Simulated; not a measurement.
# Calculated 87Sr NMR of the central transition for Ba2SrP2O8

Cell: a Materials Project structure (computed, not necessarily an observed phase), atoms as given.

Space group R-3m:H (No. 166); a = 5.6131, c = 21.0824 Å, γ = 120.00°.

```
site  Wyckoff  site symmetry       x       y       z
  Ba       6c             3m  0.0000  0.0000  0.2086
  Sr       3a            -3m  0.0000  0.0000  0.0000
   P       6c             3m  0.0000  0.0000  0.4039
  O6      18h             .m  0.3037  0.1518  0.4288
 O12       6c             3m  0.0000  0.0000  0.3307
```

One atom of each set is listed; the run and its k-mesh use a cell of 13 atoms with edges of 7.74, 7.74, 7.74 Å.

Method: Kohn–Sham DFT, PBE, plane waves and PAW (field gradients read without the response of the frozen cores, which leaves them typically 4 to 6 % off), scalar-relativistic, 420 eV cutoff, Γ-centred 5×5×5 k-points, Fermi–Dirac smearing 0.02 eV.

87Sr has I = 9/2 and Q = 305.0 mb (Pyykkö 2018); at 9.4 T its Larmor frequency is ν₀ = 17.4 MHz. Only the quadrupole interaction is simulated: positions count from each site's isotropic chemical shift, and shift anisotropy, dipolar and J coupling are left out.

Task: Give C_Q, η, the quadrupolar product P_Q = |C_Q|(1 + η²/3)^½, the second-order isotropic shift and the breadth of the pattern (static powder) for each Sr site.

Result: 

```json
{"site": "Sr", "first shell": "6 O at 2.68 Å", "C_Q (MHz)": "-53.1", "η": "0.00", "P_Q (MHz)": "53.1", "δ_QIS (ppm)": "-12924", "breadth (kHz)": "1171"}
```

δ_QIS = −(ν_Q²/30ν₀²)[I(I+1) − 3/4](1 + η²/3) × 10⁶ ppm with ν_Q = 3|C_Q|/[2I(2I−1)]; it falls as 1/B₀² in ppm, and the breadth as 1/B₀ in kHz.

An axis of threefold or higher order runs through Sr, so V_zz lies along it and η is zero.

Without spin–orbit coupling (the program notes it for Sr) the gradients can shift by some per cent, and by up to a factor of two, as the program warns.

The run took 9.7 s of wall time (9.6 s of CPU time) and 0.61 GiB at its peak, on 1 thread of AMD EPYC 9R14 (Zen 4) (x86_64; 16 cores open to the job, memory cap 3.0 GiB, no GPU), a shared host with a load of 0.3 a core.
